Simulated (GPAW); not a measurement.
WC (Qusongite):

```xyz
2
Lattice="2.9065 0.0000 0.0000 -1.4532 2.5171 0.0000 0.0000 0.0000 2.8366" Properties=species:S:1:pos:R:3 pbc="T T T"
W     0.0000    0.0000    0.0000
C     1.4533    0.8390    1.4183
```

| Item | Value |
| --- | --- |
| Program | GPAW 26.7.0 |
| Task | relaxation of cell and atoms |
| Functional | revPBE |
| Potentials or basis | the program's PAW data sets (release 1.2.1) made for this functional |
| Cutoff | 800 eV |
| Basis | pw |
| k mesh | 10 × 10 × 9 |
| Occupations | fermi-dirac, width 0.05 eV |
| Spin | no spin polarisation |

At the start: pressure 9.1 GPa; volume 10.38 Å³/atom.

Problem. How do energy, volume and symmetry change on relaxing?

Solution. Over 5 steps the energy falls by 7.1 meV/atom and the volume is 10.62 Å³/atom (+2.4 %); space group P-6m2 (No. 187, to 0.05 Å).

The path:
```
step  energy change (eV)  largest force (eV/Å)  pressure (GPa)  volume (Å³)
   1              0.0000                0.0000            9.15        20.75
   2             -0.0112                0.0000            3.97        21.02
   3             -0.0142                0.0000            0.10        21.23
   4             -0.0142                0.0000           -0.03        21.24
   5             -0.0143                0.0000           -0.05        21.24
```

Final structure:
```
CELL_PARAMETERS angstrom
2.93111 0.00000 0.00000
-1.46556 2.53842 0.00000
0.00000 0.00000 2.85477
ATOMIC_POSITIONS crystal
W 0.00000 0.00000 0.00000
C 0.66667 0.33333 0.50000
```

Caveat: the real-space grid changes only in steps as the cell moves.

The revPBE cell relaxation behind this (2 atoms in its input) took 82 s of wall time on one thread of Arm Neoverse V1. The host was shared with other jobs, which can slow a run.
